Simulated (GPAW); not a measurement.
# Cu2O (Cuprite) (Pn-3m) in GPAW: notebook

The runs below take Cu2O (Cuprite) through equation of state, with PBE, r2SCAN+D3(BJ).

Everything below comes from runs of GPAW 26.7.0. Logs are shortened: lines on timing, memory, paths and dates and some standing lists are left out, and cuts for length are marked. The log counts tension as positive stress, the text compression.

**What was measured.**

“Phonons, Nature of Bonding and Their Relation to Anomalous Thermal Expansion Behavior of M2O (M=Au, Ag, Cu)”, 2013, arxiv:1311.4701 quotes, for a bulk crystal of Cu2O: bulk modulus 112 GPa.

How close the calculation comes is told below.

## 1. The structure

The structure is cubic, space group Pn-3m (No. 224). Conventional cell: a = 4.260 Å, b = 4.260 Å, c = 4.260 Å, α = 90.00°, β = 90.00°, γ = 90.00°. Around Cu (site symmetry -3m) lie 2 O at 1.84 Å. O (site symmetry -43m) has 4 Cu at 1.84 Å as nearest neighbours.

## 2. Equation of state, PBE

run.py reads:

```python
from ase.eos import EquationOfState
from ase.io import Trajectory
from ase.spacegroup import crystal
from ase.units import GPa
from gpaw import GPAW, PW, setup_paths

setup_paths.insert(0, '.')

# Cu 4b
# O 2a
atoms = crystal(['Cu', 'O'],
                basis=[[0.75, 0.25, 0.75],
                       [0.5, 0.5, 0.5]],
                spacegroup=224, setting=1,  # Pn-3m
                cellpar=[4.26, 4.26, 4.26, 90.0, 90.0, 90.0],
                primitive_cell=True)

traj = Trajectory('eos.traj', 'w')
volumes, energies = [], []
for x in [0.94, 0.96, 0.98, 1.0, 1.02, 1.04, 1.06]:
    a = atoms.copy()
    a.set_cell(atoms.cell * x**(1 / 3), scale_atoms=True)
    calc = GPAW(mode=PW(800),
                xc='PBE',
                kpts={'size': (5, 5, 5), 'gamma': True},
                occupations={'name': 'fermi-dirac', 'width': 0.05},
                setups={'Cu': 'jth', 'O': 'jth'},
                nbands=-23,
                convergence={'density': 1e-05, 'energy': 1e-05},
                maxiter=150,
                txt=f'eos-{x:.2f}.txt')
    a.calc = calc
    energies.append(a.get_potential_energy(force_consistent=True))
    volumes.append(a.get_volume())
    p = -a.get_stress()[:3].mean() / GPa
    calc.write(f'eos-{x:.2f}.gpw')
    traj.write(a)
    print(f'{x:.2f} {volumes[-1]:10.4f} A^3 {energies[-1]:14.6f} eV {p:9.3f} GPa', flush=True)

v0, e0, B = EquationOfState(volumes, energies, eos='birchmurnaghan').fit()
print(f'V0 = {v0:.4f} A^3, E0 = {e0:.6f} eV, B0 = {B / GPa:.2f} GPa')
```

Potentials or basis: JTH PAW 2.0, PBE, pw.

Started as:

```sh
> OMP_NUM_THREADS=1 python run.py
```

Output:

```text
__  _  _
 | _ |_)|_||  |
 |__||  | ||/\| - 26.7.0

Input parameters:
  mode=PW(ecut=800.0),
  convergence={'density': 1e-05, 'energy': 1e-05},
  kpts=MonkhorstPack(size=(5, 5, 5), gamma=True),
  maxiter=150,
  nbands=-23,
  occupations=Occupations(name='fermi-dirac', width=0.05),
  setups={'Cu': 'jth', 'O': 'jth'},
  xc=XC(name='PBE')

Diagonalizing LCAO Hamiltonian
Converting LCAO to pw mode
    .---------.
   /|         |
  / | Cu      |
 *  |         |
 |  |  O CuCu |
 |  .---------.
 | /Cu       /
 |/         /
 O---------*

Atoms  # Å, Bohr magnetons
|   | symbol |        x |        y |        z |    initial magnetic moments |
|---|--------|----------|----------|----------|-----------------------------|
| 0 |     Cu | 3.129778 | 1.043259 | 3.129778 | ( 0.0000,  0.0000,  0.0000) |
| 1 |     Cu | 1.043259 | 3.129778 | 3.129778 | ( 0.0000,  0.0000,  0.0000) |
| 2 |     Cu | 1.043259 | 1.043259 | 1.043259 | ( 0.0000,  0.0000,  0.0000) |
| 3 |     Cu | 3.129778 | 3.129778 | 1.043259 | ( 0.0000,  0.0000,  0.0000) |
| 4 |      O | 2.086518 | 2.086518 | 2.086518 | ( 0.0000,  0.0000,  0.0000) |
| 5 |      O | 0.000000 | 0.000000 | 0.000000 | ( 0.0000,  0.0000,  0.0000) |

Unit cell  # Å
| periodic |        x |        y |        z |  lengths |    angles |
|----------|----------|----------|----------|----------|-----------|
|      yes | 4.173037 | 0.000000 | 0.000000 | 4.173037 | 90.000000 |
|      yes | 0.000000 | 4.173037 | 0.000000 | 4.173037 | 90.000000 |
|      yes | 0.000000 | 0.000000 | 4.173037 | 4.173037 | 90.000000 |

Number of symmetries: 24
Symmetry operations  # r_c * U_cc + t_c -> r_c
|    | kind |            matrix            |
|----|------|------------------------------|
|  0 |  E   |  1, 0, 0,  0, 1, 0,  0, 0, 1 |
|  1 |  σ   |  1, 0, 0,  0, 0, 1,  0, 1, 0 |
|  2 |  σ   |  1, 0, 0,  0, 0,-1,  0,-1, 0 |
|  3 |  C2  |  1, 0, 0,  0,-1, 0,  0, 0,-1 |
|  4 |  σ   |  0, 1, 0,  1, 0, 0,  0, 0, 1 |
|  5 |  C3  |  0, 1, 0,  0, 0, 1,  1, 0, 0 |
|  6 |  C3  |  0, 1, 0,  0, 0,-1, -1, 0, 0 |
|  7 |  S4  |  0, 1, 0, -1, 0, 0,  0, 0,-1 |
|  8 |  C3  |  0, 0, 1,  1, 0, 0,  0, 1, 0 |
|  9 |  σ   |  0, 0, 1,  0, 1, 0,  1, 0, 0 |
| 10 |  S4  |  0, 0, 1,  0,-1, 0, -1, 0, 0 |
| 11 |  C3  |  0, 0, 1, -1, 0, 0,  0,-1, 0 |
| 12 |  C3  |  0, 0,-1,  1, 0, 0,  0,-1, 0 |
| 13 |  σ   |  0, 0,-1,  0, 1, 0, -1, 0, 0 |
| 14 |  S4  |  0, 0,-1,  0,-1, 0,  1, 0, 0 |
| 15 |  C3  |  0, 0,-1, -1, 0, 0,  0, 1, 0 |
| 16 |  S4  |  0,-1, 0,  1, 0, 0,  0, 0,-1 |
| 17 |  C3  |  0,-1, 0,  0, 0, 1, -1, 0, 0 |
| 18 |  C3  |  0,-1, 0,  0, 0,-1,  1, 0, 0 |
| 19 |  σ   |  0,-1, 0, -1, 0, 0,  0, 0, 1 |
| 20 |  C2  | -1, 0, 0,  0, 1, 0,  0, 0,-1 |
| 21 |  S4  | -1, 0, 0,  0, 0, 1,  0,-1, 0 |
| 22 |  S4  | -1, 0, 0,  0, 0,-1,  0, 1, 0 |
| 23 |  C2  | -1, 0, 0,  0,-1, 0,  0, 0, 1 |

BZ-sampling:
  Number of BZ points: 125
  Number of IBZ points: 10

  Monkhorst-Pack size: [5, 5, 5]
  Monkhorst-Pack shift: [0, 0, 0]

K-points  # in reciprocal-cell coordinates
|   |                                coordinates |     weight |
|---|--------------------------------------------|------------|
| 0 | (  0.00000000,   0.00000000,   0.00000000) | 0.00800000 |
| 1 | (  0.20000000,   0.00000000,   0.00000000) | 0.04800000 |
| 2 | (  0.20000000,   0.20000000,   0.00000000) | 0.09600000 |
| 3 | (  0.20000000,   0.20000000,   0.20000000) | 0.06400000 |
| 4 | (  0.40000000,   0.00000000,   0.00000000) | 0.04800000 |
| 5 | (  0.40000000,   0.20000000,   0.00000000) | 0.19200000 |
| 6 | (  0.40000000,   0.20000000,   0.20000000) | 0.19200000 |
| 7 | (  0.40000000,   0.40000000,   0.00000000) | 0.09600000 |
| 8 | (  0.40000000,   0.40000000,   0.20000000) | 0.19200000 |
| 9 | (  0.40000000,   0.40000000,   0.40000000) | 0.06400000 |

Plane wave coefficients: 3759
Cutoff: 800.0 eV

Spin-components: 1 (collinear spins)
Bands:           67
Projectors:      32
Spin-degeneracy: 2
Datatype:        complex128

Parallelization:
  kpt:    1
  domain: 1
  band:   1

Density:
  Valence electrons: 88.0
  Components: 1
  Grid points: [28 28 28]
  Charge: 0.0  # |e|

Potential:
  Grid points: [28 28 28]

species:
  Cu:
    name:    Copper
    Z:       29.0
    valence: 19
    core:    10
    charge:  0.0  # [|e|]
    compensation charges:
      type: sinc
      rc: 0.96  # [Å]
      lmax: 2
    cutoffs:
      filter: 1.06  # [Å]
      core: 0.72  # [Å]
    projectors
    | kind |    occ | energy [eV] | rcut [Å] |
    |------|--------|-------------|----------|
    |   3s |  2.000 |    -114.704 |    1.006 |
    |   4s |  1.000 |      -4.610 |    1.006 |
    |   3p |  6.000 |     -72.144 |    0.956 |
    |    p |        |      40.817 |    0.956 |
    |   3d | 10.000 |      -5.039 |    1.059 |
    |    d |        |      20.409 |    1.059 |

    Using partial waves for Cu as LCAO basis

  O:
    name:    Oxygen
    Z:       8.0
    valence: 6
    core:    2
    charge:  0.0  # [|e|]
    compensation charges:
      type: sinc
      rc: 0.64  # [Å]
      lmax: 2
    cutoffs:
      filter: 0.75  # [Å]
      core: 0.85  # [Å]
    projectors
    | kind |    occ | energy [eV] | rcut [Å] |
    |------|--------|-------------|----------|
    |   2s |  2.000 |     -23.962 |    0.749 |
    |    s |        |      27.211 |    0.749 |
    |   2p |  4.000 |      -9.031 |    0.749 |
    |    p |        |      27.211 |    0.749 |

    Using partial waves for O as LCAO basis

Reference energy: -184204.766838  # eV

eigensolver:
  PPCG
  Converge bands: occupied
  niter=2

density mixing:
  MSR1-Mixer
  Pratt-step length: 0.05
  Maximum mixing coefficient: 0.75
  Old densities: 10
  SVD Regularization: 0.005
  Good broyden scale: 1.0
  Trust region scale: 1.0
  Backstep threshold: 4.0
  History deletion threshold: 6.0
  Fourier metric: weight=20.0, sigma=0.015

occupation numbers:
  Fermi-Dirac:
    width: 0.0500  # eV

poisson solver:
  ecut: 6400.0  # eV

xc functional:
  name: PBE with 2 nearest neighbor stencil

convergence criteria:
- Maximum integral of absolute [dens]ity change: 1e-05 electrons / valence electron
- Maximum [total energy] change in last 3 cyles: 1e-05 eV / valence electron
- Maximum integral of absolute [eigenst]ate change: 4e-08 eV^2 / valence electron
maximum number of iterations: 150

SCF iterations
|iter     | |      energy | eigst |  dens |
|---------|-|-------------|-------|-------|
|iter:   1| |  -32.010636 | +0.49 |       |
|iter:   2| |  -30.804311 | -1.04 | -1.23 |
|iter:   3| |  -30.683683 | -0.55 | -1.26 |
|iter:   4| |  -27.028263 | -1.23 | -1.32 |
|iter:   5| |  -27.012664 | -2.94 | -2.08 |
|iter:   6| |  -27.004141 | -3.28 | -2.24 |
|iter:   7| |  -27.003734 | -4.65 | -3.02 |
|iter:   8| |  -27.003676c| -5.26 | -3.37 |
|iter:   9| |  -27.003642c| -5.87 | -3.66 |
|iter:  10| |  -27.003643c| -7.61c| -4.66 |
|iter:  11| |  -27.003643c| -7.56c| -4.94 |
|iter:  12| |  -27.003643c| -8.41c| -6.20c|

Converged in 12 steps
Energy contributions relative to reference atoms: (reference = -184204.766838)

Energy contributions:
  Kinetic:          47.448955
  Coulomb:         -52.418652
  Zero:              0.080743
  External:          0.000000
  Xc:              -22.114673
  Entropy:          -0.000030
  Spinorbit:         0.000000
  ----------------------------
  Free energy:     -27.003658
  Extrapolated:    -27.003643

dipole moment: (-11.268468, -11.268468, -11.268468)  # |e|*Ang

Fermi level: 5.758
Eigenvalues  # (at kpt = [0.000, 0.000, 0.000])
| band index |      eig [eV] | occ [0-2] |
|------------|---------------|-----------|
|          0 |      -106.940 |     2.000 |
|        ... |               |           |
|         36 |         3.438 |     2.000 |
|         37 |         3.438 |     2.000 |
|         38 |         3.663 |     2.000 |
|         39 |         3.663 |     2.000 |
|         40 |         3.663 |     2.000 |
|         41 |         5.377 |     1.999 |
[... 8 lines left out ...]
|         50 |        14.840 |     0.000 |
|         51 |        14.840 |     0.000 |
|        ... |               |           |
|         66 |        29.431 |     0.000 |

Gap: 0.686 eV
Transition (v -> c):
  (s=0, k=0, n=43, [0.00, 0.00, 0.00]) -> (s=0, k=0, n=44, [0.00, 0.00, 0.00])
No difference between direct/indirect transitions

Stress tensor  # eV/Ang^3
|         x |         y |         z |
|-----------|-----------|-----------|
| -0.075388 |  0.000000 |  0.000000 |
|  0.000000 | -0.075388 |  0.000000 |
|  0.000000 |  0.000000 | -0.075388 |

# Writing to eos-0.94.gpw (mode='')
```

Run time: 5.4 min. Hardware: 1 thread of Intel Xeon Platinum 8375C at 2.90GHz (Ice Lake), shared host; peak memory 0.39 GiB.

Results:

```yaml
Equilibrium_volume: 13.26 Å³/atom
Bulk_modulus: 114 GPa
Pressure_derivative_of_the_bulk_modulus: 4.6
```

Energy against volume, from the lowest point:
```tsv
volume (Å³/atom)	energy (meV/atom)
12.112	41.28
12.369	23.70
12.627	11.32
12.885	3.55
13.142	0.00
13.400	0.22
13.658	3.70
```

Caveat: the program truncates these outside data sets; the run has no spin polarisation. PBE usually gives volumes a little too large and moduli too small.

## 3. Equation of state, r2SCAN+D3(BJ)

run.py reads:

```python
from ase.calculators.mixing import SumCalculator
from ase.eos import EquationOfState
from ase.io import Trajectory, read
from ase.units import GPa
from dftd3.ase import DFTD3
from gpaw import GPAW, PW

atoms = read('Cu2O.cif')

traj = Trajectory('eos.traj', 'w')
volumes, energies = [], []
for x in [0.94, 0.96, 0.98, 1.0, 1.02, 1.04, 1.06]:
    a = atoms.copy()
    a.set_cell(atoms.cell * x**(1 / 3), scale_atoms=True)
    calc = GPAW(mode=PW(800),
                xc='MGGA_X_R2SCAN+MGGA_C_R2SCAN',
                kpts={'size': (5, 5, 5), 'gamma': True},
                occupations={'name': 'fermi-dirac', 'width': 0.05},
                nbands=51,
                convergence={'density': 1e-05, 'energy': 1e-05},
                maxiter=150,
                txt=f'eos-{x:.2f}.txt')
    a.calc = SumCalculator([calc, DFTD3(method='r2scan', damping='d3bj')])
    energies.append(a.get_potential_energy())
    volumes.append(a.get_volume())
    p = -a.get_stress()[:3].mean() / GPa
    calc.write(f'eos-{x:.2f}.gpw')
    traj.write(a)
    print(f'{x:.2f} {volumes[-1]:10.4f} A^3 {energies[-1]:14.6f} eV {p:9.3f} GPa', flush=True)

v0, e0, B = EquationOfState(volumes, energies, eos='birchmurnaghan').fit()
print(f'V0 = {v0:.4f} A^3, E0 = {e0:.6f} eV, B0 = {B / GPa:.2f} GPa')
```

Cu2O.cif reads:

```cif
data_Cu2O
_cell_length_a 4.26000000
_cell_length_b 4.26000000
_cell_length_c 4.26000000
_cell_angle_alpha 90.00000000
_cell_angle_beta 90.00000000
_cell_angle_gamma 90.00000000
_space_group_name_H-M_alt 'P1'
_space_group_name_Hall 'P 1'
_space_group_IT_number 1
loop_
_space_group_symop_operation_xyz
'x,y,z'
loop_
_atom_site_label
_atom_site_type_symbol
_atom_site_symmetry_multiplicity
_atom_site_Wyckoff_symbol
_atom_site_fract_x
_atom_site_fract_y
_atom_site_fract_z
_atom_site_occupancy
Cu1 Cu 1 a 0.7500000000 0.2500000000 0.7500000000 1
Cu2 Cu 1 a 0.7500000000 0.7500000000 0.2500000000 1
Cu3 Cu 1 a 0.2500000000 0.7500000000 0.7500000000 1
Cu4 Cu 1 a 0.2500000000 0.2500000000 0.2500000000 1
O1 O 1 a 0.5000000000 0.5000000000 0.5000000000 1
O2 O 1 a 0.0000000000 0.0000000000 0.0000000000 1
```

Potentials or basis: GPAW PAW data sets (gpaw-data 1.2.1), pw.

Started as:

```sh
> OMP_NUM_THREADS=1 python run.py
```

It took 12 min on 1 thread of Intel Xeon Platinum 8375C at 2.90GHz (Ice Lake), shared host; peak memory 0.96 GiB.

It converged, with:

| Quantity | Value |
| --- | --- |
| Equilibrium volume | 12.81 Å³/atom (rough: see the caveat) |
| Bulk modulus | 132 GPa (rough) |

Energy against volume, from the lowest point:
```
volume (Å³/atom)  energy (meV/atom)
          12.112              17.45
          12.369               6.65
          12.627               1.04
          12.885               0.00
          13.142               3.11
          13.400              10.10
          13.658              20.15
```

Caveat: with these Cu and Au data sets, volumes or pressures lay over 1.5 % or 2 GPa off other programs in two to four cells of ten; the PAW data sets were made with another functional, which shifts forces and pressure a little; the run has no spin polarisation.

## 4. Against experiment

Step 2. A measured bulk modulus of Cu2O is 112 GPa (quoted in “Phonons, Nature of Bonding and Their Relation to Anomalous Thermal Expansion Behavior of M2O (M=Au, Ag, Cu)”, 2013, arxiv:1311.4701); the calculated 114 GPa misses it by +1.6 %. The fit is for a static lattice scaled at fixed shape and fixed fractional positions.
